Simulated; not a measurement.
# All-electron card of ZnCl₂

```yaml
crystal:
  lattice:
    - [-2.69900, 2.69900, 5.16500]
    - [2.69900, -2.69900, 5.16500]
    - [2.69900, 2.69900, -5.16500]
  atoms:
    - { symbol: Zn, position: [0.00000, 0.00000, 0.00000] }
    - { symbol: Zn, position: [0.75000, 0.25000, 0.50000] }
    - { symbol: Cl, position: [0.37500, 0.37500, 0.50000] }
    - { symbol: Cl, position: [0.62500, 0.12500, 0.00000] }
    - { symbol: Cl, position: [0.87500, 0.87500, 0.50000] }
    - { symbol: Cl, position: [0.12500, 0.62500, 0.00000] }
```

Atom numbers follow the list: Zn1, Zn2, Cl3, Cl4, Cl5, Cl6.

The cell is COD entry 1538449, as deposited and not checked against the literature; nothing was relaxed. Its inner coordinates are ideal values, not refined ones.

All numbers are computed: DFT, PBE, all-electron LAPW, scalar-relativistic; DFT, PBE, PAW with the program's default frozen-core files, scalar-relativistic.

For LAPW: a Γ-centred 5×5×6 k mesh, Fermi–Dirac smearing of 0.03 eV, basis error target 0.5 meV/atom, no spin polarisation; this mesh doesn't keep the crystal's whole symmetry, which leaves small spurious terms. PAW takes a cutoff of 420 eV at this cell. The runs share mesh, smearing and spin set-up. Values come from LAPW unless marked.

```
Stress xx, yy, zz (compression positive)                                                                               : 0.47, 0.47, 0.63 GPa
Largest force                                                                                                          : 0.181 eV/Å on Cl4
Pressure at this cell                                                                                                  : 0.53 GPa
Löwdin charges (with 0.42 e of the cell spilling out of the atomic basis, so their sizes and signs hang on that basis) : Zn1 1.34, Cl3 -0.56 e
Volume per atom                                                                                                        : 25.08 Å³
```

(1) Predict this quantity. Bader charges (from the PAW run).

(2) Band gap: what does the calculation give?

Results:

(1) Zn1 +1.10, Cl3 -0.55 e.

(2) 3.91 eV, direct at Γ.

Of two timed runs behind this (inputs of 6 atoms), the shorter took 45 s of wall time and the longer 1.9 min, on 2 threads (processor not recorded). The program was a development build.
